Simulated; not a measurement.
**Electric field gradients in Y3CuSiS7**

The cell is a computed structure from the Materials Project (it need not be an observed phase), taken as it stands.

```cif
data_Y3CuSiS7
_symmetry_space_group_name_H-M 'P6_3'
_symmetry_Int_Tables_number 173
_cell_length_a 9.9260
_cell_length_b 9.9260
_cell_length_c 5.7073
_cell_angle_alpha 90.000
_cell_angle_beta 90.000
_cell_angle_gamma 120.000
loop_
_atom_site_label
_atom_site_type_symbol
_atom_site_symmetry_multiplicity
_atom_site_Wyckoff_symbol
_atom_site_fract_x
_atom_site_fract_y
_atom_site_fract_z
Y Y 6 c 0.3570 0.2288 0.2432
Si Si 2 b 0.3333 0.6667 0.3309
Cu Cu 2 a 0.0000 0.0000 0.2027
S11 S 6 c 0.1641 0.9066 0.2188
S12 S 6 c 0.5230 0.1071 0.9808
S13 S 2 b 0.6667 0.3333 0.4607
```

One atom of each set is listed.

The numbers come from a DFT calculation (PBE, plane waves and PAW, scalar-relativistic, 420 eV cutoff, Γ-centred 4×4×5 k-points, Fermi–Dirac smearing 0.02 eV).

C_Q = eQV_zz/h, which is 24.18 MHz for Q = 1 b and V_zz = 10²¹ V/m²; η = (V_xx − V_yy)/V_zz.

65Cu: I = 3/2, Q = -204.0 mb; S-33: I = 3/2, Q = -69.40 mb. Q values from Pyykkö, Mol. Phys. 116, 1328 (2018).

```csv
site,atoms,first shell,V_zz (10²¹ V/m²),η,C_Q (MHz)
Y,6,8 S at 2.77–3.12 Å; also 1 Cu at 3.12 Å,-5.10,0.79,–
Si,2,4 S at 2.11–2.15 Å,-0.93,0.00,–
Cu,2,3 S at 2.24 Å,7.12,0.00,-35.1
S11,6,1 Cu at 2.24 Å; also 4 Y at 2.77–3.12 Å,2.55,0.95,-4.27
S12,6,1 Si at 2.15 Å; also 3 Y at 2.80–3.00 Å,9.62,0.17,-16.2
S13,2,1 Si at 2.11 Å; also 3 Y at 2.98 Å,9.57,0.00,-16.1
```

An axis of threefold or higher order runs through Si, Cu and S13, so V_zz lies along it and η is zero. At S12 V_zz points along its bond to Si (within 2°).

Y, Si have no stable isotope with a ground-state quadrupole moment in the table, so no C_Q is given.

Semilocal functionals underestimate gradients at Cu(I) with two or three neighbours, in Cu₂O by a fifth to nearly a half. Without spin–orbit coupling (the program notes it for Y) the gradients can shift by some per cent, and by up to a factor of two, as the program warns. Where η is near 1 the sign of V_zz means little.

The run took 2.1 min of wall time (2.1 min of CPU time) and 1 GiB at its peak, on 1 thread of Arm Neoverse V1 (aarch64; 8 cores open to the job, memory cap 2.5 GiB, no GPU), a shared host with a load of 0.4 a core.
